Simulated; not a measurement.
**BaBiO3 under changes of volume**

One of the cells (17.365 Å³/atom); the others are scaled copies at fixed shape and fractional positions:

```xyz
5
Lattice="4.4281 0.0000 0.0000 0.0000 4.4281 0.0000 0.0000 0.0000 4.4281" Properties=species:S:1:pos:R:3 pbc="T T T"
Bi    0.0000    0.0000    0.0000
Ba    2.2141    2.2141    2.2141
O     0.0000    0.0000    2.2141
O     2.2141    0.0000    0.0000
O     0.0000    2.2141    0.0000
```

The cell comes from a database or a generator and needn't be the stable form of this composition.

| Property | Result |
| --- | --- |
| Program | unnamed code |
| Functional | PBE |
| Potentials or basis | built-in PAW |
| Cutoff | 420 eV (not typed: the program's choice for these potentials) |
| k mesh | 6 × 6 × 6 |
| Occupations | fermi-dirac, width 0.05 eV |
| Spin | no spin polarisation |

```tsv
volume (Å³/atom)	energy over the lowest point (meV/atom)	pressure (GPa)
16.324	15.78	6.3
16.671	5.22	3.6
17.018	0.22	1.2
17.365	0.00	-1.0
17.713	4.26	-2.9
18.060	12.44	-4.6
18.407	?	?
```

Question: What does the run at 18.407 Å³/atom give?

Answer: Energy over the lowest point 24.08 meV/atom; pressure -6.1 GPa.

Worked out: A Birch-Murnaghan fit of order 3 (a polynomial in V^(-2/3)) to the other rows has its minimum at 17.20 Å³/atom with B0 = V·E''(V) = 106 GPa and B' = 4.4. It gives 24.15 meV/atom at 18.407 Å³/atom, against the run's 24.08, and -dE/dV = -6.2 GPa, against -6.1.

Energies are extrapolated to zero smearing.

Caveats: an odd number of electrons without spin polarisation forces a metal; a magnetic or distorted state may lie lower.

Cost: 7 timed runs behind this (PBE single point; inputs of 5 atoms) needed 1.7 to 2.3 s of wall time each (median 1.9 s), on 2 threads of Arm Neoverse V1. Launch command: `dft run input.yaml --threads 2 --pin off --max-ram 5120MiB --backend cpu --events-out ev --progress --plain --runs-dir out`. The hosts were shared with other jobs. The program was a development build.
